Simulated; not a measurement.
The system is SiO2.

```
Si O
1.0
     4.91497    0.00000    0.00000
    -2.45748    4.25649    0.00000
     0.00000    0.00000    5.43130
Si O
3 6
Direct
  0.46891 0.00000 0.33333
  0.00000 0.46891 0.66667
  0.53109 0.53109 0.00000
  0.85583 0.58661 0.88178
  0.73078 0.14417 0.54844
  0.41339 0.26922 0.21511
  0.14417 0.73078 0.45156
  0.58661 0.85583 0.11822
  0.26922 0.41339 0.78489
```

The cell comes from a database or a generator and needn't be the stable form of this composition.

Program: an electronic-structure code. Alike in all runs: task band structure; potentials or basis all-electron LAPW, scalar-relativistic; no spin polarisation; cell as given; k mesh 6 × 6 × 5; smearing fermi-dirac 0.05 eV; basis error allowed 0.002 eV/atom.

Task: Order these runs on this cell by their pressure, lowest first.
A. level r2SCAN; cutoff (eV) 510
B. level PBE; cutoff (eV) 510
C. level PBEsol; cutoff (eV) 510
D. level LDA; cutoff (eV) 511

Result: D (-1.9 GPa), A (0.0 GPa), C (2.5 GPa), B (5.5 GPa).

Wall time of the runs with 9 atoms in the input: LDA band structure, 38 s; PBE band structure, 38 s; PBEsol band structure, 40 s; r2SCAN band structure, 41 s. They ran on 8 threads of AMD EPYC 7R13 (Zen 3). This isn't a like-for-like benchmark. The hosts were shared, and the program was a development build.
